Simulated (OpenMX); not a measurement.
# TlCl (Pm-3m) in OpenMX: notebook

One crystal, TlCl, is run at these levels: PBE; tasks: band structure.

Everything below comes from runs of OpenMX 3.8.5. Logs are shortened: lines on timing, memory, paths and dates and some standing lists are left out, and cuts for length are marked.

**1. Starting point**

It takes space group Pm-3m (No. 221, cubic). Conventional cell: a = 3.834 Å, b = 3.834 Å, c = 3.834 Å, α = 90.00°, β = 90.00°, γ = 90.00°. Tl (site symmetry m-3m) has 8 Cl at 3.32 Å as nearest neighbours. Cl (site symmetry m-3m) has 8 Tl at 3.32 Å as nearest neighbours.

**2. Band structure, PBE**

File TlCl.dat:

```
System.CurrrentDirectory             ./
System.Name                          TlCl
DATA.PATH                            ./DFT_DATA13
level.of.stdout                      1
level.of.fileout                     0
Species.Number                       2
<Definition.of.Atomic.Species
  Tl  Tl8.0-s3p2d2f1         Tl_PBE13
  Cl  Cl7.0-s2p2d1f1         Cl_PBE13
Definition.of.Atomic.Species>

Atoms.Number                         2
Atoms.SpeciesAndCoordinates.Unit     FRAC
<Atoms.SpeciesAndCoordinates
    1  Tl    0.0000000000    0.0000000000    0.0000000000   9.500  9.500
    2  Cl    0.5000000000    0.5000000000    0.5000000000   3.500  3.500
Atoms.SpeciesAndCoordinates>

Atoms.UnitVectors.Unit               Ang
<Atoms.UnitVectors
     3.8340000000    0.0000000000    0.0000000000
     0.0000000000    3.8340000000    0.0000000000
     0.0000000000    0.0000000000    3.8340000000
Atoms.UnitVectors>

scf.XcType                           GGA-PBE
scf.SpinPolarization                 off
scf.ElectronicTemperature            580.226
scf.energycutoff                     500.0
scf.maxIter                          100
scf.EigenvalueSolver                 band
scf.Kgrid                            7 7 7
scf.Mixing.Type                      rmm-diisk
scf.Init.Mixing.Weight               0.05
scf.Min.Mixing.Weight                0.001
scf.Max.Mixing.Weight                0.3
scf.Mixing.History                   25
scf.Mixing.StartPulay                8
scf.criterion                        1.0e-8
scf.stress.tensor                    on
MD.Type                              nomd
Band.dispersion                      on
Band.Nkpath                          6
<Band.kpath
    8   0.000000  0.000000  0.000000    0.000000  0.500000  0.000000  G X
    8   0.000000  0.500000  0.000000    0.500000  0.500000  0.000000  X M
   11   0.500000  0.500000  0.000000    0.000000  0.000000  0.000000  M G
   14   0.000000  0.000000  0.000000    0.500000  0.500000  0.500000  G R
   11   0.500000  0.500000  0.500000    0.000000  0.500000  0.000000  R X
    8   0.500000  0.500000  0.000000    0.500000  0.500000  0.500000  M R
Band.kpath>
```

Potentials or basis: OpenMX 2013 PBE set, Tl8.0-s3p2d2f1, Cl7.0-s2p2d1f1, grid cutoff 500 Ry.

Command:

```console
$ openmx TlCl.dat -nt 1 > TlCl.std
```

TlCl.out:

```text
Required cutoff energy (Ryd) for 3D-grids = 500.0000
      Used cutoff energy (Ryd) for 3D-grids = 470.0433, 470.0433, 470.0433
  Num. of grids of a-, b-, and c-axes = 50, 50, 50

  Num.Grid1.    50
  Num.Grid2.    50
  Num.Grid3.    50

  Cell_Volume =    380.323212644247 (Bohr^3)
  GridVol     =      0.003042585701 (Bohr^3)
  Cell vectors (bohr) of the grid cell (gtv)
    gtv_a =  0.144904188804,  0.000000000000,  0.000000000000
    gtv_b =  0.000000000000,  0.144904188804,  0.000000000000
    gtv_c =  0.000000000000,  0.000000000000,  0.144904188804
    |gtv_a| =  0.144904188804
    |gtv_b| =  0.144904188804
    |gtv_c| =  0.144904188804

***********************************************************

***********************************************************
                  SCF history at MD= 1
***********************************************************

   SCF=   1  NormRD=  1.000000000000  Uele= -26.297759385926
   SCF=   2  NormRD=  0.778755149671  Uele= -26.325941289614
   SCF=   3  NormRD=  0.583607142359  Uele= -26.377943416554
   SCF=   4  NormRD=  0.288175995197  Uele= -26.473688102977
   SCF=   5  NormRD=  0.190552276505  Uele= -26.525857519164
   SCF=   6  NormRD=  0.140119128366  Uele= -26.552634067958
   SCF=   7  NormRD=  0.102224880707  Uele= -26.566619260856
   SCF=   8  NormRD=  0.073511468712  Uele= -26.573976179537
   SCF=   9  NormRD=  0.007021387304  Uele= -26.581073119491
   SCF=  10  NormRD=  0.001127347939  Uele= -26.580719414080
   SCF=  11  NormRD=  0.000179317253  Uele= -26.580690343726
   SCF=  12  NormRD=  0.000007268725  Uele= -26.580596649966
   SCF=  13  NormRD=  0.000000418213  Uele= -26.580596423948
   SCF=  14  NormRD=  0.000000023513  Uele= -26.580596144654
   SCF=  15  NormRD=  0.000000000699  Uele= -26.580596180663
   SCF=  16  NormRD=  0.000000000018  Uele= -26.580596180039

***********************************************************
        Total energy (Hartree) at MD = 1
***********************************************************

  Uele.        -26.580596180039

  Ukin.         54.369440913352
  UH0.       -1176.525254744028
  UH1.           0.012199414281
  Una.         -38.269639313782
  Unl.         -20.844134144403
  Uxc0.        -10.923458349589
  Uxc1.        -10.923458349589
  Ucore.      1050.526831918276
  Uhub.          0.000000000000
  Ucs.           0.000000000000
  Uzs.           0.000000000000
  Uzo.           0.000000000000
  Uef.           0.000000000000
  UvdW           0.000000000000
  Utot.       -152.577472655483

  Note:
[... 19 lines left out ...]
  (see also PRB 72, 045121(2005) for the energy contributions)

  Chemical potential (Hartree)      -0.178833007812

***********************************************************
           Eigenvalues (Hartree) of SCF KS-eq.
***********************************************************

   Chemical Potential (Hatree) =  -0.17883300781250
   Number of States            =  26.00000000000002
   Eigenvalues
              Up-spin           Down-spin

   kloop=0
   k1=  -0.42857 k2=  -0.42857 k3=  -0.42857

    1   -2.81431310733021  -2.81431310733021
    2   -2.81431187192652  -2.81431187192652
    3   -2.81431186174061  -2.81431186174061
    4   -0.70802841859906  -0.70802841859906
    5   -0.58653841247200  -0.58653841247200
    6   -0.58653840250068  -0.58653840250068
[... 11 lines left out ...]
   18    0.24491252512719   0.24491252512719
   19    0.24491288044613   0.24491288044613
   [... 27 higher levels ...]

   kloop=1
   k1=  -0.42857 k2=  -0.42857 k3=  -0.28571

    1   -2.81431384025817  -2.81431384025817
    2   -2.81431363816762  -2.81431363816762
    3   -2.81430326246501  -2.81430326246501
    4   -0.71043903410488  -0.71043903410488
    5   -0.58552181458915  -0.58552181458915
    6   -0.58509623677118  -0.58509623677118
[... 11 lines left out ...]
   18    0.22770675694051   0.22770675694051
   19    0.23275658240331   0.23275658240331
   [... 27 higher levels ...]

   [... 169 further k-points ...]

   kloop=171
   k1=   0.00000 k2=  -0.00000 k3=   0.00000

    1   -2.81430462944380  -2.81430462944380
    2   -2.81430461683604  -2.81430461683604
    3   -2.81430461270537  -2.81430461270537
    4   -0.72719210969426  -0.72719210969426
    5   -0.58892678723372  -0.58892678723372
    6   -0.58892677598227  -0.58892677598227
[... 11 lines left out ...]
   18    0.06791568529086   0.06791568529086
   19    0.26895810977514   0.26895810977514
   [... 27 higher levels ...]

***********************************************************
                   Mulliken populations
***********************************************************

  Total spin moment (muB)   0.000000000

                    Up spin      Down spin     Sum           Diff
      1   Tl      9.352812259  9.352812259  18.705624518   0.000000000
      2   Cl      3.647187741  3.647187741   7.294375482   0.000000000

 Sum of MulP: up   =    13.00000 down          =    13.00000
              total=    26.00000 ideal(neutral)=    26.00000

  Decomposed Mulliken populations

    1   Tl          Up spin      Down spin     Sum           Diff
            multiple
  s           0    0.919818194  0.919818194   1.839636387   0.000000000
   sum over m      0.919818194  0.919818194   1.839636387   0.000000000
  s           1    0.003096609  0.003096609   0.006193219   0.000000000
   sum over m      0.003096609  0.003096609   0.006193219   0.000000000
  s           2    0.001866173  0.001866173   0.003732346   0.000000000
   sum over m      0.001866173  0.001866173   0.003732346   0.000000000
   sum over m+mul  0.924780976  0.924780976   1.849561952   0.000000000
  px          0    0.999867049  0.999867049   1.999734099   0.000000000
  py          0    0.999867050  0.999867050   1.999734099   0.000000000
  pz          0    0.999867031  0.999867031   1.999734063   0.000000000
   sum over m      2.999601130  2.999601130   5.999202261   0.000000000
  px          1    0.102822942  0.102822942   0.205645883   0.000000000
  py          1    0.102823397  0.102823397   0.205646794   0.000000000
  pz          1    0.102823360  0.102823360   0.205646720   0.000000000
   sum over m      0.308469699  0.308469699   0.616939397   0.000000000
   sum over m+mul  3.308070829  3.308070829   6.616141658   0.000000000
  d3z^2-r^2   0    0.996584192  0.996584192   1.993168385   0.000000000
  dx^2-y^2    0    0.996584183  0.996584183   1.993168366   0.000000000
  dxy         0    0.998166611  0.998166611   1.996333222   0.000000000
  dxz         0    0.998166617  0.998166617   1.996333233   0.000000000
  dyz         0    0.998166624  0.998166624   1.996333248   0.000000000
   sum over m      4.987668227  4.987668227   9.975336453   0.000000000
  d3z^2-r^2   1    0.005297264  0.005297264   0.010594527   0.000000000
  dx^2-y^2    1    0.005297363  0.005297363   0.010594725   0.000000000
  dxy         1    0.019595811  0.019595811   0.039191621   0.000000000
  dxz         1    0.019595826  0.019595826   0.039191651   0.000000000
  dyz         1    0.019595904  0.019595904   0.039191807   0.000000000
   sum over m      0.069382166  0.069382166   0.138764332   0.000000000
   sum over m+mul  5.057050393  5.057050393  10.114100785   0.000000000
  f5z^2-3r^2  0    0.011952282  0.011952282   0.023904564   0.000000000
  f5xz^2-xr^2 0    0.004855758  0.004855758   0.009711517   0.000000000
  f5yz^2-yr^2 0    0.004855709  0.004855709   0.009711418   0.000000000
  fzx^2-zy^2  0    0.000597901  0.000597901   0.001195803   0.000000000
  fxyz        0    0.025259564  0.025259564   0.050519127   0.000000000
  fx^3-3*xy^2 0    0.007694423  0.007694423   0.015388846   0.000000000
  f3yx^2-y^3  0    0.007694425  0.007694425   0.015388849   0.000000000
   sum over m      0.062910062  0.062910062   0.125820124   0.000000000
   sum over m+mul  0.062910062  0.062910062   0.125820124   0.000000000

    2   Cl          Up spin      Down spin     Sum           Diff
            multiple
  s           0    0.969743251  0.969743251   1.939486502   0.000000000
   sum over m      0.969743251  0.969743251   1.939486502   0.000000000
  s           1   -0.001931090 -0.001931090  -0.003862180   0.000000000
   sum over m     -0.001931090 -0.001931090  -0.003862180   0.000000000
   sum over m+mul  0.967812161  0.967812161   1.935624322   0.000000000
  px          0    0.882908606  0.882908606   1.765817211   0.000000000
  py          0    0.882908466  0.882908466   1.765816933   0.000000000
  pz          0    0.882908451  0.882908451   1.765816901   0.000000000
   sum over m      2.648725523  2.648725523   5.297451045   0.000000000
  px          1    0.004447122  0.004447122   0.008894245   0.000000000
  py          1    0.004447129  0.004447129   0.008894259   0.000000000
  pz          1    0.004447125  0.004447125   0.008894250   0.000000000
   sum over m      0.013341377  0.013341377   0.026682753   0.000000000
   sum over m+mul  2.662066899  2.662066899   5.324133799   0.000000000
  d3z^2-r^2   0    0.001672337  0.001672337   0.003344674   0.000000000
  dx^2-y^2    0    0.001672337  0.001672337   0.003344673   0.000000000
  dxy         0    0.004320723  0.004320723   0.008641447   0.000000000
  dxz         0    0.004320723  0.004320723   0.008641446   0.000000000
  dyz         0    0.004320754  0.004320754   0.008641508   0.000000000
   sum over m      0.016306874  0.016306874   0.032613748   0.000000000
   sum over m+mul  0.016306874  0.016306874   0.032613748   0.000000000
  f5z^2-3r^2  0    0.000123430  0.000123430   0.000246861   0.000000000
  f5xz^2-xr^2 0    0.000073716  0.000073716   0.000147433   0.000000000
  f5yz^2-yr^2 0    0.000073716  0.000073716   0.000147433   0.000000000
  fzx^2-zy^2  0    0.000043888  0.000043888   0.000087776   0.000000000
  fxyz        0    0.000499851  0.000499851   0.000999702   0.000000000
  fx^3-3*xy^2 0    0.000093602  0.000093602   0.000187204   0.000000000
  f3yx^2-y^3  0    0.000093602  0.000093602   0.000187205   0.000000000
   sum over m      0.001001807  0.001001807   0.002003613   0.000000000
   sum over m+mul  0.001001807  0.001001807   0.002003613   0.000000000

***********************************************************
       xyz-coordinates (Ang) and forces (Hartree/Bohr)
***********************************************************

<coordinates.forces
  2
    1    Tl     0.00000   0.00000   0.00000   0.000000000006 -0.000000000000 -0.000000000000
    2    Cl     1.91700   1.91700   1.91700  -0.000000000006 -0.000000000000 -0.000000000000
coordinates.forces>

***********************************************************
       Fractional coordinates of the final structure
***********************************************************

     1     Tl     0.00000000000000   0.00000000000000   0.00000000000000
     2     Cl     0.50000000000000   0.50000000000000   0.50000000000000
```

Run time: 3.3 min. Hardware: 1 thread of Intel Xeon Platinum 8559C (Emerald Rapids), shared host; peak memory 1.4 GiB.

Results:

- Free energy: -4151.8445 eV
- Pressure: 1.7 GPa
- Band gap along the path: 2.10 eV, direct
- Mulliken charges: Tl +0.29; Cl -0.29 e

Levels at the corners of the path, in eV from the valence-band top:
```csv
point,band 9,band 10,band 11,band 12,band 13,band 14,band 15,band 16,band 17,band 18
Γ,-9.81,-4.55,-1.56,-1.56,-1.56,7.80,7.80,7.83,7.83,7.83
X,-9.80,-5.46,-1.12,-1.12,0.00,2.10,6.54,6.54,8.79,11.67
M,-9.74,-3.35,-3.02,-3.02,-1.08,4.87,4.87,8.54,9.16,11.62
Γ,-9.81,-4.55,-1.56,-1.56,-1.56,7.80,7.80,7.83,7.83,7.83
R,-9.73,-2.13,-2.05,-2.05,-2.05,2.52,2.52,2.52,13.04,13.04
X|M,-9.80,-5.46,-1.12,-1.12,0.00,2.10,6.54,6.54,8.79,11.67
R,-9.73,-2.13,-2.05,-2.05,-2.05,2.52,2.52,2.52,13.04,13.04
```

Caveat: Mulliken charges move with the basis; spin-orbit coupling is left out, which moves the levels of the heavy elements; the basis of atomic orbitals isn't converged, which shifts pressures, moduli and gaps.

**3. Band structure, PBE, non-collinear spin, zero start, spin-orbit coupling**

File TlCl.dat:

```
System.CurrrentDirectory             ./
System.Name                          TlCl
DATA.PATH                            ./DFT_DATA13
level.of.stdout                      1
level.of.fileout                     0
Species.Number                       2
<Definition.of.Atomic.Species
  Tl  Tl8.0-s3p2d2f1         Tl_PBE13
  Cl  Cl7.0-s2p2d1f1         Cl_PBE13
Definition.of.Atomic.Species>

Atoms.Number                         2
Atoms.SpeciesAndCoordinates.Unit     FRAC
<Atoms.SpeciesAndCoordinates
    1  Tl    0.0000000000    0.0000000000    0.0000000000   9.500  9.500     0.00    0.00    0.00    0.00  0  off
    2  Cl    0.5000000000    0.5000000000    0.5000000000   3.500  3.500     0.00    0.00    0.00    0.00  0  off
Atoms.SpeciesAndCoordinates>

Atoms.UnitVectors.Unit               Ang
<Atoms.UnitVectors
     3.8340000000    0.0000000000    0.0000000000
     0.0000000000    3.8340000000    0.0000000000
     0.0000000000    0.0000000000    3.8340000000
Atoms.UnitVectors>

scf.XcType                           GGA-PBE
scf.SpinPolarization                 nc
scf.SpinOrbit.Coupling               on
scf.ElectronicTemperature            580.226
scf.energycutoff                     500.0
scf.maxIter                          100
scf.EigenvalueSolver                 band
scf.Kgrid                            5 5 5
scf.Mixing.Type                      rmm-diisk
scf.Init.Mixing.Weight               0.05
scf.Min.Mixing.Weight                0.001
scf.Max.Mixing.Weight                0.3
scf.Mixing.History                   25
scf.Mixing.StartPulay                8
scf.criterion                        1.0e-7
MD.Type                              nomd
Band.dispersion                      on
Band.Nkpath                          6
<Band.kpath
   11   0.000000  0.000000  0.000000    0.000000  0.500000  0.000000  G X
   11   0.000000  0.500000  0.000000    0.500000  0.500000  0.000000  X M
   15   0.500000  0.500000  0.000000    0.000000  0.000000  0.000000  M G
   18   0.000000  0.000000  0.000000    0.500000  0.500000  0.500000  G R
   15   0.500000  0.500000  0.500000    0.000000  0.500000  0.000000  R X
   11   0.500000  0.500000  0.000000    0.500000  0.500000  0.500000  M R
Band.kpath>
```

Potentials or basis: OpenMX 2013 PBE set, Tl8.0-s3p2d2f1, Cl7.0-s2p2d1f1, grid cutoff 500 Ry.

Command:

```console
$ openmx TlCl.dat -nt 1 > TlCl.std
```

Wall time 5.9 min (1 thread of Intel Xeon Platinum 8559C (Emerald Rapids), shared host); peak memory 1.7 GiB.

The run converged. Its results:

```
Free energy             : -4155.9071 eV
Band gap along the path : 1.84 eV, indirect (least direct gap 2.03 eV)
Net moment              : 0.00 μB per cell
Mulliken charges        : Tl +0.29; Cl -0.29 e
```

Levels at the corners of the path, in eV from the valence-band top:
```tsv
point	band 23	band 24	band 25	band 26	band 27	band 28	band 29	band 30
Γ	-1.50	-1.50	-1.50	-1.50	6.57	6.57	7.81	7.81
X	-1.07	-1.07	0.00	0.00	2.03	2.03	6.11	6.11
M	-2.99	-2.99	-1.08	-1.08	4.43	4.43	5.20	5.20
Γ	-1.50	-1.50	-1.50	-1.50	6.57	6.57	7.81	7.81
R	-2.02	-2.02	-2.02	-2.02	1.84	1.84	2.86	2.86
X|M	-1.07	-1.07	0.00	0.00	2.03	2.03	6.11	6.11
R	-2.02	-2.02	-2.02	-2.02	1.84	1.84	2.86	2.86
```

Caveat: Mulliken charges move with the basis; total energies with and without spin-orbit coupling shouldn't be compared in this program; the basis of atomic orbitals isn't converged, which shifts pressures, moduli and gaps.
